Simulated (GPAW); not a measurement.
Input of a GPAW 26.7.0 run:

run.py

```python
from ase import Atoms
from ase.filters import FrechetCellFilter
from ase.io import write
from ase.optimize import BFGS
from ase.units import GPa
from gpaw import GPAW, PW

atoms = Atoms(['Ta'],
              cell=[[-1.65128, 1.65128, 1.65128],
                    [1.65128, -1.65128, 1.65128],
                    [1.65128, 1.65128, -1.65128]],
              scaled_positions=[[0.0, 0.0, 0.0]],
              pbc=True)

calc = GPAW(mode=PW(600),
            xc='PBE',
            kpts={'size': (11, 11, 11), 'gamma': True},
            occupations={'name': 'fermi-dirac', 'width': 0.05},
            nbands=15,
            convergence={'density': 1e-05, 'forces': 0.0001},
            maxiter=150,
            txt='gpaw.txt')
atoms.calc = calc
opt = BFGS(FrechetCellFilter(atoms, scalar_pressure=2 * GPa), trajectory='relax.traj', logfile='-')
done = opt.run(fmax=0.02, steps=60)
calc.write('gs.gpw')
write('result.traj', atoms)
print('Converged:', done)
print('Cell:', atoms.cell.cellpar().round(4))
print('Volume:', round(atoms.get_volume(), 4))
print(atoms.get_scaled_positions().round(5))
```

Potentials or basis: GPAW PAW data sets (gpaw-data 1.2.1), pw.

The run is started by

```sh
$ OMP_NUM_THREADS=1 python run.py
```

**Question.** Predict the relaxed volume.

**Answer.** 18.08 Å³/atom.

**Question.** What does it give for the band gap on the k mesh?

**Answer.** None (metal or under the smearing width).

Final structure:
```xyz
1
Lattice="-1.6535 1.6535 1.6535 1.6535 -1.6535 1.6535 1.6535 1.6535 -1.6535" Properties=species:S:1:pos:R:3 pbc="T T T"
Ta    0.0000    0.0000    0.0000
```

Caveat: the real-space grid changes only in steps as the cell moves. Zero-point motion and thermal expansion aren't in these numbers.

The PBE cell relaxation behind this took 18 s of wall time on one thread of Intel Xeon Platinum 8488C (Sapphire Rapids). The host was shared, so the time is rough.
